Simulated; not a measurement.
**The polar optical mode of RbCl at 4 GPa, worked through**

All numbers below come from DFT LDA, scalar-relativistic, plane waves, PAW. Plane waves to 420 eV; Γ-centred k mesh 6×6×6; fixed occupations. No spin polarisation. Phonons by linear response, acoustic sum rule imposed.

The cell, relaxed at 4 GPa:
```cif
data_structure
_symmetry_space_group_name_H-M 'Pm-3m'
_symmetry_Int_Tables_number 221
_cell_length_a 3.6463
_cell_length_b 3.6463
_cell_length_c 3.6463
_cell_angle_alpha 90.000
_cell_angle_beta 90.000
_cell_angle_gamma 90.000
_cell_volume 48.48
loop_
_atom_site_label
_atom_site_type_symbol
_atom_site_symmetry_multiplicity
_atom_site_Wyckoff_symbol
_atom_site_fract_x
_atom_site_fract_y
_atom_site_fract_z
_atom_site_occupancy
Rb1 Rb 1 a 0.00000 0.00000 0.00000 1
Cl1 Cl 1 b 0.50000 0.50000 0.50000 1
```

Linear response gives ν_TO = 159.3 cm⁻¹, Born charges ±1.236 e (positive on Rb) and ε∞ = 3.096. The primitive cell holds 48.480 Å³, and the masses are 85.468 and 35.450 amu.

Question: Find ν_LO and the static dielectric constant.

Answer: The long-wave field adds a restoring force: ω_LO² − ω_TO² = Z*²e²/(ε_vac ε∞ μV). In these units ν_LO² − ν_TO² = 4.92064×10⁷ Z*²/(μ V ε∞) cm⁻², with μ = m₁m₂/(m₁ + m₂) = 25.057 amu: 20004 cm⁻². So ν_LO = √(159.3² + 20004) = 213.0 cm⁻¹, and the run gives 213.1. Lyddane–Sachs–Teller then gives ε0 = ε∞ (ν_LO/ν_TO)² = 5.54, against 5.54 in the run (it forms both from the same three quantities, so the match checks the arithmetic only). Between ν_TO and ν_LO the dielectric function is negative and an undamped crystal reflects fully: a reststrahlen band from 46.9 to 62.8 μm.

Question: What do the Clausius–Mossotti polarisability and the Szigeti charge come to?

Answer: With the Lorentz local field, α = (3V/4π)(ε∞ − 1)/(ε∞ + 2) = 4.76 Å³ for the pair, and e_S = 3Z*/(ε∞ + 2) = 0.73 e. The Born charge includes the electrons' response to the dipole's own local field, and e_S takes that enhancement out. The Lorentz field assumes point-like polarisable ions, a fair picture at this small ε∞.

Question: How strongly does a slow electron couple to the LO mode?

Answer: For one isotropic parabolic band, Fröhlich's constant is α_F = (1/ε∞ − 1/ε0) √(m* Ry/ħω_LO), with Ry = 13.606 eV, ħω_LO = 26.4 meV and m* in free-electron masses: α_F = 0.1424 × 22.70 × √m* = 3.23 √m*. The band mass isn't part of this run; for m* = 0.1, 0.3 and 1 it gives 1.02, 1.77, 3.23. In weak coupling the polaron lies α_F ħω_LO below the band edge (47 meV at m* = 0.3) with a mass m*(1 + α_F/6); past α_F of about 5 or 6 that expansion fails. A semilocal functional's ε∞ tends to be too large, which taken alone lowers α_F.

This CsCl-type form isn't the usual stable structure of the compound at low pressure.

Cost: the LDA phonon run behind this took 13 s of wall time on one thread (processor not recorded). The program was a development build.
